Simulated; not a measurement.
# GaAs: what the electron mass says about interband coupling

The calculation used DFT r2SCAN, scalar-relativistic, plane waves, PAW.

Cutoff 500 eV; k points 12×12×4 on the computed 4-atom cell (Γ-centred); Gaussian smearing, width 0.02 eV; no spin polarisation.

Relaxed cell: P6_3mc, a = 3.993 Å, b = 3.993 Å, c = 6.588 Å, α = 90.00°, β = 90.00°, γ = 120.00°, 4 atoms in the primitive cell. This wurtzite form isn't the usual stable structure of the compound.

The direct gap at Γ is 0.964 eV, and at Γ the conduction band has a mass of 0.0592 mₑ and the lightest hole 0.0535 mₑ, both along y.

Use two-band k·p theory to get the Kane energy. As an exercise, what mass follows if the true gap is 1.5 times the computed one (semilocal functionals can miss by more, threefold or worse in zinc and cadmium oxides)?

Coupling to the valence top alone gives mₑ/m* = 1 + E_P/E_g, so E_P = E_g (mₑ/m* − 1) = 0.964 × (16.89 − 1) = 15.3 eV. The light hole is the mirror band, mₑ/mₗₕ = E_P/E_g − 1, and gives 19.0 eV; the spread shows what other bands add. Fits to experiment give about 15 to 31 eV for common tetrahedral semiconductors; the figure from the electron is a net one, lowered by higher conduction bands, and semilocal functionals tend to give less. The masses are differences over ±0.02 1/Å, where the band is already less curved, so E_P is about 3 % low. With E_P fixed and E_g = 1.45 eV the mass becomes 0.0862 mₑ: in this model the mass grows with the gap, in proportion where E_P ≫ E_g, which is why functionals that close gaps give light electrons. A correction that opens the gap also strengthens the coupling, so the true mass usually rises less. Remote bands and spin-orbit splitting are left out of the model.

Timing: 3 of the runs behind this (inputs of 4 atoms) took 32 s to 2.8 min of wall time each, on one thread of Intel Xeon Platinum 8259CL (Skylake/Cascade Lake). Of these: r2SCAN single point, 2.8 min. Launch command: `dft run input.yaml --threads 1 --pin off --max-ram 2560MiB --backend cpu --events-out ev --progress --plain --runs-dir out`. The hosts were shared with other jobs. The program was a development build.
